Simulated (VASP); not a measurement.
# Infrared activities and static dielectric tensor: plane-wave cutoff (eV) in 6 series

VASP 6.6.1, infrared activities and static dielectric tensor. Wanted: optical frequencies within 3 cm⁻¹; high-frequency dielectric tensor within 1 %; static dielectric tensor within 3 %; Born charges within 0.03 e.

For each material the setting was tightened step by step while the others stayed fixed. A value counts as enough if it and every tighter one keep the quantity within half of the tolerance of the tightest run.

| Material | Functional | Optical frequencies: plane-wave cutoff (eV) | High-frequency dielectric tensor: plane-wave cutoff (eV) | Static dielectric tensor: plane-wave cutoff (eV) | Born charges: plane-wave cutoff (eV) |
|---|---|---|---|---|---|
| MgO (Fm-3m) | PBE | 400 | 400 | 400 | 400 |
| ZrO₂ (P4_2/nmc) | LDA | 520 | 400 | > 600 | 400 |
| MgO (Fm-3m) | PBEsol | 520 | 400 | 400 | 400 |
| BN (F-43m) | r2SCAN | 520 | ≤ 320 | ≤ 320 | ≤ 320 |
| BN (F-43m) | PBE | 520 | ≤ 320 | ≤ 320 | 400 |
| Li₂O (Fm-3m) | PBEsol | > 750 | 500 | 500 | 500 |

A ≤ means that even the loosest run tried was enough; a > means that the value before the tightest run was still off, so the need isn't settled.

In 5 of the 6 series the optical frequencies asks for a tighter value than the high-frequency dielectric tensor, and in 1 both need the same.

Wall times: PBE relaxation (2 runs, 2 atoms), 9.7 to 35 min each on 2 MPI ranks; PBEsol relaxation (2 runs, 2 to 3 atoms), 23 to 41 min each on 2 to 4 MPI ranks; r2SCAN relaxation (2 atoms), 98 min on 2 MPI ranks; LDA relaxation (6 atoms), 1.8 h on 4 MPI ranks. They ran on various Intel Xeon processors. This isn't a like-for-like benchmark. The hosts were shared with other jobs, which can slow a run.
